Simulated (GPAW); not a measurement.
Runs of GPAW 26.7.0 on CuO. It takes space group P4/mmm (No. 123, tetragonal). Conventional cell: a = 4.161 Å, b = 4.161 Å, c = 3.888 Å, α = 90.00°, β = 90.00°, γ = 90.00°. Cu (site symmetry mmm) is surrounded by 4 O at 1.94 to 2.08 Å. Cu (site symmetry 4/mmm) is surrounded by 6 O at 1.94 to 2.08 Å. O (site symmetry 4/mmm) is surrounded by 6 Cu at 1.94 to 2.08 Å. O (site symmetry mmm) is surrounded by 4 Cu at 1.94 to 2.08 Å. Measurements of this composition are mostly on another form, of space group No. 15.

```csv
task,level,potentials or basis,k mesh,band path,band points,mesh quality,pressure (GPa)
band structure,SCAN,"GPAW PAW data sets (gpaw-data 1.2.1), pw",4 × 4 × 4,"GXMGZRAZ,XR,MA",100,coarse,-3.8
band structure,LDA,"the program's PAW data sets (release 1.2.1) made for this functional, pw",4 × 4 × 4,"GXMGZRAZ,XR,MA",100,coarse,-10.0
single point,PBE,"GPAW PAW data sets (gpaw-data 1.2.1), pw",7 × 7 × 7,-,-,not flagged,3.4
band structure,RPBE,"the program's PAW data sets (release 1.2.1) made for this functional, pw",4 × 4 × 4,"GXMGZRAZ,XR,MA",100,coarse,(a)
```

Alike in all rows: no spin polarisation; cell as given; cutoff (eV) 800; smearing fermi-dirac 0.05 eV.

**Question.** Estimate the missing entries.

**Answer.** (a) 9.1.

Caveats: some runs use coarse meshes; with this Cu data set, volumes or pressures lay over 1.5 % or 2 GPa off other programs in two to four cells of ten; an odd number of electrons without spin polarisation forces a metal; a magnetic or distorted state may lie lower; the run has no spin polarisation; the PAW data sets were made with another functional, which shifts forces and pressure a little (some runs).

Wall times with 6 atoms in the input: PBE single point, 2.8 min; RPBE band structure, 4.2 min; LDA band structure, 4.5 min; SCAN band structure, 11 min. They ran on one thread of Arm Neoverse V1 or Arm Neoverse V2. Each time covers all that its run computed. The hosts were shared, so the times are rough.
